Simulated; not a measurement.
# SiO2: comparing deformations

Computed with DFT PBE, scalar-relativistic, plane waves, PAW. Settings: plane waves to 420 eV, k-mesh 6×6×4 (Γ-centred), Gaussian smearing 0.05 eV. No spin polarisation. Energies are free energies at this smearing, counted from the undisturbed cell; pressure is positive in compression.

Zero of the scan (relaxed at this level):

```xyz
9
Lattice="4.3460 -2.5090 0.0001 4.3460 2.5090 0.0001 0.0001 0.0000 5.5073" Properties=species:S:1:pos:R:3 pbc="T T T"
Si    2.0698   -1.1943    0.9179
Si    4.3461   -0.1188    2.7538
Si    6.6223   -1.1943    4.5896
O     3.6587    0.8267    3.8873
O     5.4597   -1.0721    3.4561
O     3.2324   -1.0721    2.0514
O     1.8011    0.2470    0.2160
O     5.0334    0.8267    1.6203
O     6.8910    0.2470    5.2916
```

The cell is strained by ε times a Voigt pattern (xx, yy, zz, yz, xz, xy; engineering shear) with fractional coordinates fixed. τ = (1/V0) dE/dε comes from the stress tensor. Of each scan, only the three points used here are listed.

```
           pattern        ε  τ (GPa)
(1, 1, 0, 0, 0, 0)  -0.0250   -21.31
(1, 1, 0, 0, 0, 0)   0.0000    -0.09
(1, 1, 0, 0, 0, 0)   0.0250    18.03
(0, 0, 1, 0, 0, 0)  -0.0250    -6.73
(0, 0, 1, 0, 0, 0)   0.0000    -0.04
(0, 0, 1, 0, 0, 0)   0.0250     6.16
(0, 1, 0, 0, 0, 0)  -0.0050    -1.62
(0, 1, 0, 0, 0, 0)   0.0000    -0.05
(0, 1, 0, 0, 0, 0)   0.0050     1.49
```

Q: Which constants do the scans give, and which deformation costs least for the same size of strain tensor?

A: The slope dτ/dε at zero (parabola through three points) is pᵀCp: (1, 1, 0, 0, 0, 0) gives C11 + C22 + 2 C12 = 787 GPa; (0, 0, 1, 0, 0, 0) gives C33 = 258 GPa; (0, 1, 0, 0, 0, 0) gives C22 = 311 GPa. The size of the strain tensor, ε:ε, is ε² times 2.0, 1.0, 1.0. Per unit of it the stiffnesses are 393, 258, 311 GPa, so (0, 0, 1, 0, 0, 0) is the softest of these: at ε:ε = (1 %)² the quadratic term costs 1.07 meV/atom against 1.64 for the stiffest. These are clamped-ion values.

Forces appear on the atoms along this scan, and letting them relax would lower the energy and soften the response.

Timing: 34 of the runs behind this (PBE single point; inputs of 9 atoms) took 7 to 13 s of wall time each (median 8.5 s), on 2 threads of Arm Neoverse V1 or Arm Neoverse V2. Launch command: `dft run input.yaml --threads 2 --pin off --max-ram 5120MiB --backend cpu --events-out ev --progress --plain --runs-dir out`. The hosts were shared, and the program was a development build.
